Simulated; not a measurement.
A run of the program:

Contents of input.yaml:

```yaml
crystal:
  lattice:
    - [4.26, 0.0, 0.0]
    - [0.0, 4.26, 0.0]
    - [0.0, 0.0, 4.26]
  atoms:
    - { symbol: Cu, position: [0.75, 0.25, 0.75] }
    - { symbol: Cu, position: [0.75, 0.75, 0.25] }
    - { symbol: Cu, position: [0.25, 0.75, 0.75] }
    - { symbol: Cu, position: [0.25, 0.25, 0.25] }
    - { symbol: O, position: [0.5, 0.5, 0.5] }
    - { symbol: O, position: [0.0, 0.0, 0.0] }
kpoints:
  mp_grid: { grid: [4, 4, 4] }
scf:
  occupations: { method: fermi_dirac, width: 0.03 }
hamiltonian:
  xc: pbe
  pseudopotentials: { kind: all_electron, lapw: { basis_error: 0.002 } }
output:
  forces: true
  stress: true
  eigenvalues: true
```

Potentials or basis: all-electron LAPW, scalar-relativistic.

Command:

```sh
$ dft run input.yaml --threads 4 --pin off --max-ram 12288MiB --backend cpu --events-out ev --progress --plain --runs-dir out
```

Hardware: 4 threads of Intel(R) Xeon(R) Processor @ 2.50GHz (Skylake/Cascade Lake), on a shared host.

Question: Estimate the wall time of this run.

Answer: Wall time 16 s on 4 threads of Intel(R) Xeon(R) Processor @ 2.50GHz (Skylake/Cascade Lake), on a shared host, peak memory 0.54 GiB. Counts: scf iterations 11, plane waves 1743, k points 10, bands 56.
